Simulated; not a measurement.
# Mn2Ga2S5 (P-3m1): equation of state

One table from this session's results is given with a row withheld; the runs are named, their logs left out.

Program: an electronic-structure code. Level of theory: DFT PBE+U (U_eff = 3.9 eV on Mn 3d), scalar-relativistic, plane waves, PAW. These are calculated values, not measurements.

These runs use a low cutoff (300 eV) and a coarse mesh on purpose, to show what cheap settings give: their numbers aren't properties of the material.

The runs add the D3(BJ) dispersion term to the functional named.

## The system as given

It takes space group P-3m1 (No. 164, trigonal). The conventional cell has a = 3.706 Å, b = 3.706 Å, c = 15.194 Å, α = 90.00°, β = 90.00°, γ = 120.00°. Around Mn (site symmetry 3m) lie 6 S at 2.53 to 2.62 Å. Ga (site symmetry 3m) is surrounded by 4 S at 2.20 to 2.36 Å. S (site symmetry -3m) has 6 Mn at 2.62 Å as nearest neighbours. S (site symmetry 3m) is surrounded by 1 Ga at 2.20 Å and 3 Mn at 2.53 Å. S (site symmetry 3m) is surrounded by 3 Ga at 2.36 Å.

As a file:

```
CELL_PARAMETERS angstrom
3.70553 0.00000 0.00000
-1.85277 3.20908 0.00000
0.00000 0.00000 15.19403
ATOMIC_POSITIONS crystal
Mn 0.33333 0.66667 0.40094
Mn 0.66667 0.33333 0.59906
Ga 0.33333 0.66667 0.83258
Ga 0.66667 0.33333 0.16742
S 0.00000 0.00000 0.50000
S 0.33333 0.66667 0.68802
S 0.66667 0.33333 0.31198
S 0.33333 0.66667 0.10123
S 0.66667 0.33333 0.89877
```

An earlier run at PBE+U (U_eff = 3.9 eV on Mn 3d) left this cell at 20.075 Å³/atom and -0.02 GPa (6×6×1 mesh). The large moments point both ways and cancel.

Volume factors to run: 0.980, 1.020, 0.960, 1.040.

Set-up of the first run:

input.yaml

```yaml
crystal:
  lattice:
    - [3.6806608143, 0.0, 0.0]
    - [-1.8403304071, 3.1875457679, 0.0]
    - [0.0, 0.0, 15.0920517453]
  atoms:
    - { symbol: Mn, position: [0.3333333333, 0.6666666667, 0.4009385096], spin: 4.81 }
    - { symbol: Mn, position: [0.6666666667, 0.3333333333, 0.5990614904], spin: -4.81 }
    - { symbol: Ga, position: [0.3333333333, 0.6666666667, 0.8325778653] }
    - { symbol: Ga, position: [0.6666666667, 0.3333333333, 0.167422135] }
    - { symbol: S, position: [0.0, 0.0, 0.5000000005] }
    - { symbol: S, position: [0.3333333333, 0.6666666667, 0.688023308] }
    - { symbol: S, position: [0.6666666667, 0.3333333333, 0.3119766915] }
    - { symbol: S, position: [0.3333333333, 0.6666666667, 0.101233182] }
    - { symbol: S, position: [0.6666666667, 0.3333333333, 0.8987668177] }
basis:
  ecutwfc: 300
  ecutrho_ratio: 4
kpoints:
  mp_grid: { grid: [6, 6, 1] }
hamiltonian:
  xc: pbe
  hubbard:
    sites:
      - { species: Mn, l: d, u_eff: 3.9, starting_ns: start.occupation_matrices }
    ns_hold: { iters: 6 }
  dispersion: d3bj
scf:
  occupations: { method: gaussian, width: 0.05 }
  lower_state_search: "off"
output:
  forces: true
  stress: true
  eigenvalues: true
  populations: true
magnetization:
  spin_polarized: true
relax:
  f_tol: 0.01
  max_steps: 40
  cell: { stress_tol: 0.1, fix: [volume] }
```

start.occupation_matrices holds the open shells' occupation matrices from the neighbouring geometry.

Run with:

```sh
$ dft run input.yaml --threads 2 --pin off --max-ram 5120MiB --backend cpu --events-out ev --progress --plain --runs-dir out
```

Among the steps run: At 0.980 of the relaxed volume; Scaling the volume by 1.020; At 0.960 of the relaxed volume; Scaling the volume by 1.040.

One of the session's tables, all rows but one given; the rest of the session is left out.

It belongs to the step «The fit». 

| volume (Å³/atom) | energy (meV/atom) | pressure (GPa) | gap (eV) | moment of atom 1 (μB) |
| --- | --- | --- | --- | --- |
| 19.272 | 4.85 | 2.16 | 0.78 | 4.35 |
| 19.674 | 1.11 | 0.99 | 0.72 | 4.36 |
| 20.075 | 0.00 | -0.02 | 0.67 | 4.38 |
| 20.477 | ? | ? | ? | ? |
| 20.878 | 3.41 | -1.25 | 0.62 | 4.39 |

Estimate the missing values for volume (Å³/atom) = 20.477.

Worked estimate for «energy (meV/atom)». A straight line through the neighbours (20.075, 0.00) and (20.878, 3.41) gives 0.00 + (3.41 − 0.00) × (20.477 − 20.075) / (20.878 − 20.075) = 1.71; a parabola fitted to 3 rows on both sides gives 0.77.

As computed: energy (meV/atom): 1.39; pressure (GPa): -0.79; gap (eV): 0.63; moment of atom 1 (μB): 4.39. In «energy (meV/atom)» the line misses by +0.32 and the parabola by -0.62.

Limits of these values: Warnings in the runs' records: cutoff below recommended, stability check not made.

Cost: 5 of the runs behind this (inputs of 9 atoms) took 33 to 77 s of wall time each (median 49 s), on 2 threads of Arm Neoverse V2. The hosts were shared, and the program was a development build.
